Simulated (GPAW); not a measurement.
**SnAu5: single point with PBEsol**

Crystal: SnAu5.

```
Au Sn
1.0
     2.54600    1.46993    4.77767
    -2.54600    1.46993    4.77767
     0.00000   -2.93987    4.77767
Au Sn
5 1
Direct
  0.17365 0.82635 0.50000
  0.82635 0.50000 0.17365
  0.50000 0.17365 0.82635
  0.33070 0.33070 0.33070
  0.66930 0.66930 0.66930
  0.00000 0.00000 0.00000
```

```json
{"Program": "GPAW 26.7.0", "Task": "single point", "Functional": "PBEsol", "Potentials or basis": "PAW data sets generated in the run's folder for this functional", "Cutoff": "600 eV", "Basis": "pw", "k mesh": "6 × 6 × 6", "Occupations": "fermi-dirac, width 0.05 eV", "Spin": "no spin polarisation"}
```

```yaml
Pressure: 1.8 GPa
Largest_force: 0.091 eV/Å
Band_gap_on_the_k_mesh: none (metal or under the smearing width)
```

Forces in eV/Å, atoms in the order of the input:
```
Au  -0.091  0.000  0.000
Au   0.045  0.079  0.000
Au   0.045 -0.079  0.000
Au   0.000  0.000 -0.047
Au   0.000  0.000  0.047
Sn   0.000  0.000  0.000
```

Stress tensor (GPa, compression positive):
```
2.11 0.00 0.00
0.00 2.11 0.00
0.00 0.00 1.07
```

Levels at points of the mesh, in eV from the Fermi level:
```tsv
k point	band 31	band 32	band 33	band 34	band 35	band 36	band 37	band 38	band 39	band 40
(0.00, 0.00, 0.00)	-2.65	-2.36	-0.72	1.23	1.23	1.68	2.12	2.55	2.55	3.90
(0.50, 0.00, 0.00)	-2.59	-2.21	-1.84	-0.83	-0.66	0.55	1.32	2.66	4.23	4.33
(0.50, 0.50, 0.00)	-2.67	-2.22	-1.72	-1.50	-1.25	-0.26	4.16	4.58	5.12	6.07
(0.50, 0.50, 0.50)	-2.89	-2.76	-0.82	0.91	0.91	1.39	1.91	1.91	5.16	5.43
```

Wall time 2.6 min on 1 thread of Arm Neoverse V2, with other jobs on the host, peak memory 0.33 GiB.

Caveat: with these Cu and Au data sets, volumes or pressures lay over 1.5 % or 2 GPa off other programs in two to four cells of ten. The run has no spin-orbit coupling, so splittings on Au are missing.
